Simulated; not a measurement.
YI (P-3m1); spin–orbit coupling, moments along [100].

```xyz
4
Lattice="3.9560 0.0000 0.0000 -1.9780 3.4260 0.0000 0.0000 0.0000 11.0795" Properties=species:S:1:pos:R:3 pbc="T T T"
Y     1.9780    1.1420    6.9438
Y     0.0000    2.2840    4.1357
I     0.0000    2.2840    9.0849
I     1.9780    1.1420    1.9946
```

Geometry: a structure from the Materials Project; nothing is relaxed.

Functional, mesh and filling: PBE, 7×7×2 k mesh, Fermi–Dirac smearing of 0.05 eV. PAW means the program on its default frozen-core files. Site moments are integrated in spheres about the atoms. Start moments (μB): Y1 0.3, Y2 0.3.

The self-consistent cycle went as follows.

| iteration | Harris–Foulkes energy less the last (meV) | density residual (eV) | ∫|m| (μB) |
| --- | --- | --- | --- |
| 1 | -52282.468 | 6.8e+02 | 0.3571 |
| 2 | -21197.042 | 3.2e+02 | 0.1539 |
| 3 | -3823.800 | 1.4e+01 | 0.1750 |
| 4 | -2356.202 | 1.0e+01 | 0.2020 |
| 5 | -542.608 | 3.4e+00 | 0.2503 |
| 6 | 85.038 | 5.9e-01 | 0.2699 |
| 7 | -287.309 | 1.4e+00 | 0.2510 |
| 8 | 53.265 | 8.7e-02 | 0.3270 |
| 9 | 62.688 | 2.8e-02 | 0.5110 |
| 10 | 43.512 | 1.6e-02 | 0.7505 |
| 11 | 27.227 | 1.4e-03 | 1.0008 |
| 12 | 10.642 | 5.3e-04 | 1.1630 |
| 13 | 3.103 | 4.6e-04 | 1.2329 |
| 14 | 0.922 | 2.1e-04 | 1.2630 |
| 15 | 0.688 | 1.6e-04 | 1.2674 |
| 16 | 0.083 | 3.7e-05 | 1.2847 |
| 17 | -0.019 | 3.0e-06 | 1.2936 |
| 18 | 0.000 | 2.1e-07 | 1.2944 |
| 19 | 0.000 | 2.0e-08 | 1.2936 |
| 20 | 0.000 | 5.2e-09 | 1.2935 |
| 21 | 0.000 | 2.0e-09 | 1.2935 |
| 22 | 0.000 | 4.6e-10 | 1.2935 |

Site moments (μB): Y1 (0.27, 0.00, 0.00); Y2 (0.27, 0.00, 0.00); I3 (0.01, 0.00, 0.00); I4 (0.01, 0.00, 0.00). Cell moment 1.28 μB.

The runs typed with the search for lower states off end where their start leads. The magnetic state is the one that this cell and start allow. It needn't be the compound's measured order, which may need a larger cell or be absent.

The run behind this (4 atoms in its input) took 1.8 min of wall time on 2 threads of Arm Neoverse V2, with a peak memory of 1.1 GiB. Command: `dft run input.yaml --threads 2 --pin off --max-ram 6144MiB --backend cpu --events-out ev --progress --plain --runs-dir out`. The host was shared with other jobs. The program was a development build.
